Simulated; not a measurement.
# AlRh: squeezing one contact

An exercise on one series of results from a longer session: the logs are not shown, and one member is left open.

Program: an electronic-structure code. Level of theory: DFT, PBE, PAW with the program's default frozen-core files, scalar-relativistic. These are calculated values, not measurements.

1 further run of the same task is left out (it didn't finish). Runs told in other sessions of the task aren't counted.

## Starting point

Symmetry: Pm-3m, No. 221, cubic system. Conventional cell: a = 2.977 Å, b = 2.977 Å, c = 2.977 Å, α = 90.00°, β = 90.00°, γ = 90.00°. Al (site symmetry m-3m) is surrounded by 8 Rh at 2.58 Å. Rh (site symmetry m-3m) has 8 Al at 2.58 Å in its first shell of neighbours.

As a file:

```cif
data_structure
_symmetry_space_group_name_H-M 'Pm-3m'
_symmetry_Int_Tables_number 221
_cell_length_a 2.9773
_cell_length_b 2.9773
_cell_length_c 2.9773
_cell_angle_alpha 90.000
_cell_angle_beta 90.000
_cell_angle_gamma 90.000
_cell_volume 26.39
loop_
_atom_site_label
_atom_site_type_symbol
_atom_site_symmetry_multiplicity
_atom_site_Wyckoff_symbol
_atom_site_fract_x
_atom_site_fract_y
_atom_site_fract_z
_atom_site_occupancy
Al1 Al 1 a 0.00000 0.00000 0.00000 1
Rh1 Rh 1 b 0.50000 0.50000 0.50000 1
```

The file gives the conventional cell by its symmetry; the runs use the cell typed in the input.

Atoms are numbered in the order of the input: Al1, Rh2.

The first run:

input.yaml

```yaml
crystal:
  lattice:
    - [2.97732247, 0.0, 0.0]
    - [0.0, 2.97732247, 0.0]
    - [0.0, 0.0, 2.97732247]
  atoms:
    - { symbol: Al, position: [0.0, 0.0, 0.0] }
    - { symbol: Rh, position: [0.5, 0.5, 0.5] }
kpoints:
  mp_grid: { grid: [10, 10, 10] }
scf:
  occupations: { method: fermi_dirac, width: 0.05 }
hamiltonian:
  xc: pbe
  pseudopotentials: { kind: paw }
output:
  forces: true
  stress: true
  eigenvalues: true
  populations: true
  write_density: true
  write_potential: true
  elf: true
  volumetric_format: npy
```

Command:

```
> dft run input.yaml --threads 1 --pin off --max-ram 2048MiB --backend cpu --events-out ev --progress --plain --runs-dir out
```

Among the steps run: Shortest bond scaled by 1, PAW; Shortest bond scaled by 1.1, PAW; Shortest bond scaled by 0.94, PAW; Shortest bond scaled by 0.88, PAW; Shortest bond scaled by 0.64, PAW; Shortest bond scaled by 0.64, PAW (cutoff 1000 eV).

One table of the session follows, with a row left open; its other results are not shown here.

```
              method  length (Å)  F from the given length (eV/cell)  force along the bond (eV/Å)  pressure (GPa)  largest force (eV/Å)
                 PAW       1.650                              7.172                       28.321          102.41                28.321
                 PAW       2.269                                  ?                            ?               ?                     ?
                 PAW       2.424                              0.081                        1.081            6.72                 1.081
                 PAW       2.578                              0.000                        0.000            4.91                 0.000
                 PAW       2.836                              0.238                       -1.990           10.03                 1.990
PAW (cutoff 1000 eV)       1.650                                  –                       28.308          102.35                28.308
```

Estimate the missing values for PAW, 2.269.

The run gave: F from the given length (eV/cell): 0.354; force along the bond (eV/Å): 2.550; pressure (GPa): 12.38; largest force (eV/Å): 2.550.

Timing: 6 timed runs behind this (inputs of 2 atoms) took 2 to 21 s of wall time each (median 5.2 s), on one thread of Arm Neoverse V1. The hosts were shared, so the times are rough. The program was a development build.
